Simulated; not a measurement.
## Structures of GaP: which is lowest?

Plane-wave DFT with scalar-relativistic PAW potentials, cutoff 420 eV, Γ-centred meshes chosen by cell and gap, Gaussian smearing with energies taken to zero width. Every cell was relaxed (cell and atoms) in a run of its own, within the symmetry of its start. Functional: PBEsol.

Relaxed structures (starts from databases or built by putting these elements on another compound's sites):
A. P6_3mc, 4 atoms in the computed cell, a = 3.833 Å, c = 6.319 Å; sites (symmetry × multiplicity) Ga 3m. × 2, P 3m. × 2; start: database
B. F-43m, 2 atoms in the computed cell, a = 5.438 Å; sites (symmetry × multiplicity) Ga -43m × 4, P -43m × 4; start: built
C. R-3m, 4 atoms in the computed cell, a = 3.829 Å, c = 19.077 Å; sites (symmetry × multiplicity) Ga 3m × 6, P 3m × 6; start: database

Q: Rank them by energy. Could pressure change the order?

A:
```tsv
structure	group	E − E(lowest) (meV/atom)	V (Å³/atom)	gap on mesh (eV)
B	F-43m	0.0	20.10	1.47
A	P6_3mc	8.1	20.10	1.29
C	R-3m	128	20.19	0.68
```

B is lowest, 8 meV/atom under A. The two lowest differ in volume by under 3 %, too little for a first-order estimate of what pressure does to that pair (other pairs aren't weighed here); with rigid cells even 3 % in favour of the higher one would need about 2 GPa. Other structures may lie lower than all of these, and vibrations aren't counted.

Cost: 3 timed runs behind this (PBEsol cell relaxation; inputs of 2 to 4 atoms) took 16 to 98 s of wall time each, on one thread of AMD EPYC 9R45 (Zen 5) or Intel Xeon Platinum 8259CL (Skylake/Cascade Lake). Launch command of the longest: `dft run input.yaml --threads 1 --pin off --max-ram 2560MiB --backend cpu --events-out ev --progress --plain --runs-dir out`. The hosts were shared, and the program was a development build.
